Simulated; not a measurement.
CsBrF₆: a fit and a missing row

CsBrF₆, R-3, a = 7.592 Å, c = 7.698 Å. The structure is a COD entry; whether it is the stable form wasn't checked. The program: LDA, PAW, 420 eV, Γ-centred 6×6×6 mesh on 8 atoms, Gaussian smearing 0.02 eV; no spin polarisation. Shape and atoms are relaxed at each volume; pressure is positive in compression.

```
V (Å³/atom) P (GPa)
     15.050     1.61
     15.530     0.67
     16.010    -0.02
     16.491    -0.56
     16.971        ?
```

Problem. Take V0 = 16.010 Å³/atom, count pressures from its P0 = -0.02 GPa, fit the third-order Birch–Murnaghan form to the other rows, and predict the missing pressure.

Solution. With the Eulerian strain f = ½[(V0/V)^(2/3) − 1] and y = (P − P0)/[3f(1 + 2f)^(5/2)], the form is the line y = B0 + 1.5 B0 (B0′ − 4) f. Rows (f, y): 0.02104, 23.30; 0.01025, 21.33; -0.00977, 19.36. Means f = 0.007173, y = 21.330; Σ(Δf)² = 0.0004888, ΣΔfΔy = 0.06070; the slope is their ratio. y = 20.44 + 124.2 f GPa, so B0 = 20.4 GPa and B0′ = 4 + 2 × (124.2)/(3 × 20.44) = 8.05. At V = 16.971, f = -0.01906, y = 18.073 and P = -0.96 GPa. The run gave -0.97 GPa, so the fit is 0.01 GPa too high, within the rms miss on the fitted rows (0.01 GPa). The form still works here, 33 % of the fitted range beyond its end. A B0′ outside 2 to 8 is unusual except in layered or molecular crystals, and here it hangs on few rows.

Cost: 5 runs of about 3.4 core-minutes in all, on Oxide Virtual Turin-like Processor (Zen 5) (shared hosts).